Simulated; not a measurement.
Field gradients of Na₃RhN₆O₁₂ from run to run

Cell of run 1: a structure deposited in the COD, taken as it stands.

```cif
data_Na3RhN6O12
_symmetry_space_group_name_H-M 'R-3m:H'
_symmetry_Int_Tables_number 166
_cell_length_a 7.9601
_cell_length_b 7.9601
_cell_length_c 14.8191
_cell_angle_alpha 90.000
_cell_angle_beta 90.000
_cell_angle_gamma 120.000
loop_
_atom_site_label
_atom_site_type_symbol
_atom_site_symmetry_multiplicity
_atom_site_Wyckoff_symbol
_atom_site_fract_x
_atom_site_fract_y
_atom_site_fract_z
Na1 Na 3 b 0.0000 0.0000 0.5000
Na2 Na 6 c 0.0000 0.0000 0.2657
Rh Rh 3 a 0.0000 0.0000 0.0000
N N 18 h 0.7917 0.5833 0.4090
O11 O 18 h 0.7909 0.5817 0.4921
O17 O 18 h 0.8715 0.7430 0.3697
```

One atom of each set is listed; the run and its k-mesh use a cell of 22 atoms with edges of 6.75, 6.75, 6.75 Å.

Relaxed positions (PBE, cell held):

Na1 (0.0000, 0.0000, 0.5000)
Na2 (0.0000, 0.0000, 0.2663)
Rh (0.0000, 0.0000, 0.0000)
N (0.7928, 0.5857, 0.4104)
O11 (0.7914, 0.5828, 0.4938)
O17 (0.8725, 0.7449, 0.3708)

All runs are DFT with the program (plane waves and PAW, scalar-relativistic unless spin–orbit coupling is named, Γ-centred meshes, Fermi–Dirac smearing where given) in this cell.

Run 1: PBE, atoms as given; 420 eV, 4×4×4 k-points, smearing 0.02 eV.
Run 2: PBE, atoms relaxed; 420 eV, 4×4×4 k-points, smearing 0.02 eV.
Run 3: r2SCAN, at the relaxed atoms; 500 eV, 4×4×4 k-points, smearing 0.02 eV.

Problem. What does each run give, and what moves the gradients most?

Solution. 

```tsv
run	Na1 V_zz (η)	Rh V_zz (η)	N V_zz (η)	O11 V_zz (η)	O17 V_zz (η)
1	-0.25 (0.00)	-0.72 (0.00)	-6.45 (0.03)	-19.57 (0.63)	-19.57 (0.74)
2	-0.29 (0.00)	-0.66 (0.00)	-6.49 (0.03)	-19.53 (0.64)	-19.54 (0.73)
3	-0.36 (0.00)	-0.054 (0.00)	-7.05 (0.17)	-20.4 (0.63)	-20.3 (0.73)
```

V_zz in 10²¹ V/m²; 5 of the 6 sets of like atoms are followed. Against run 1, the gradient tensors on these sites move by at most 0.46 in run 2 (O11), 0.96 in run 3 (O11). Taken one at a time, the functional (r2SCAN with its higher cutoff) moves the tensors on these sites by up to 0.91 (largest principal value of the change, on O11), the positions of the atoms (as given or relaxed) by 0.46 (O11).

Without spin–orbit coupling (the program notes it for Rh) the gradients can shift by some per cent, and by up to a factor of two, as the program warns. With these PAW files V_zz is typically within 2 to 3 % of all-electron values, but misses above 10 % occur on Rh. In runs 1, 3 the atoms aren't at the calculated equilibrium (largest force 0.37, 0.59 eV/Å).

Run times: 3 timed runs behind this (inputs of 22 atoms) took 28 to 70 s of wall time each, on one thread of Arm Neoverse V2. Launch command: `dft run input.yaml --threads 1 --pin off --max-ram 3072MiB --backend cpu --events-out ev --progress --plain --runs-dir out`. The hosts were shared, so the times are rough. The program was a development build.
